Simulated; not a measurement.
## An input for TeO₂

```yaml
crystal:
  lattice:
    - [4.8122, 0.0, 0.0]
    - [0.0, 4.8122, 0.0]
    - [0.0, 0.0, 7.6157]
  atoms:
    - { symbol: Te, position: [0.0279, 0.0279, 0.0] }
    - { symbol: Te, position: [0.4721, 0.5279, 0.25] }
    - { symbol: Te, position: [0.9721, 0.9721, 0.5] }
    - { symbol: Te, position: [0.5279, 0.4721, 0.75] }
    - { symbol: O, position: [0.145, 0.262, 0.187] }
    - { symbol: O, position: [0.238, 0.645, 0.437] }
    - { symbol: O, position: [0.855, 0.738, 0.687] }
    - { symbol: O, position: [0.762, 0.355, 0.937] }
    - { symbol: O, position: [0.645, 0.238, 0.563] }
    - { symbol: O, position: [0.738, 0.855, 0.313] }
    - { symbol: O, position: [0.355, 0.762, 0.063] }
    - { symbol: O, position: [0.262, 0.145, 0.813] }
kpoints:
  mp_grid: { grid: [4, 4, 3] }
scf:
  occupations: { method: fermi_dirac, width: 0.02 }
  max_iter: 2
hamiltonian:
  xc: pbe
  pseudopotentials: { kind: paw }
output:
  forces: true
  stress: true
  populations: true
  efg: { quadrupole_moments_barn: { O: -0.02558 }, contact_densities: true }
```

```sh
dft run input.yaml --threads 1 --pin off --max-ram 2560MiB --backend cpu --events-out ev --progress --plain --runs-dir out
```

(1) Does this calculation finish, and if not, why?

Results:

(1) No converged result was reached. The input holds a cap of too few SCF iterations. The program says:

```
Error: did not converge after 2 iterations: dr2 = 1.25e-3 (threshold 1.00e-7), under the density mixer `msr1`, which `scf.mixing.algorithm: auto` chose by the deck's other keys (type `scf.mixing.algorithm: msr1` to keep it); raise `scf.max_iter`, which need not help a stalled SCF, or adjust the mixing (`scf.mixing`) or, under a smearing, its width (`scf.occupations.width`, in either direction: another width is another result) …
```

```
SCF iter   1: F=—  HF=-32450.989041 eV  |F-HF|=—  |Δ(HF+E_count)|=         —  Δρ=2.39e-3  dr2=3.76e-3  ethr=1.77e-3  ⟨swp⟩=6.4  Hψ=8088  notcnv=0
preconditioner: auto → Resta (q_TF=auto, 2.529 Å⁻¹)  ε∞=4.5  [insulator: Δε(μ)=2.993 eV  Ē_g=12.678 eV  σ=0.020 eV  W_gap=1.00  n_scr=46 (ndim 8)  ℏωp=23.7 eV  f_vac=0.055  D(μ)=0.00/eV (n_scr^D=0)  ε∞_Penn≈4.5]
SCF iter   2: F=—  HF=-32450.992847 eV  |F-HF|=—  |Δ(HF+E_count)|=   3.81e-3  Δρ=1.30e-3  dr2=1.25e-3  ethr=3.35e-6  ⟨swp⟩=4.8  Hψ=4131  notcnv=0
```

Against a sound input the change was `scf.max_iter`: not typed → 2.

With the sound settings the run converges and gives V_zz (10²¹ V/m²) Te -43.8 (η 0.27), O 12.51 (η 0.47). The calculated pressure of 7 GPa (PBE) comes partly from the unrelaxed atoms: it is 3.0 GPa once they are relaxed in the same cell. The largest force is 0.5 eV/Å, so the atoms aren't at the calculated equilibrium and relaxing them would move these values. Without spin–orbit coupling the gradients at and beside Te can be off by some per cent, at some sites by more.

Cost: 3 timed runs behind this (inputs of 12 atoms; 1 unconverged or failed) lasted 9.7 to 34 s of wall time each, on one thread of Arm Neoverse V2. The hosts were shared, and the program was a development build.
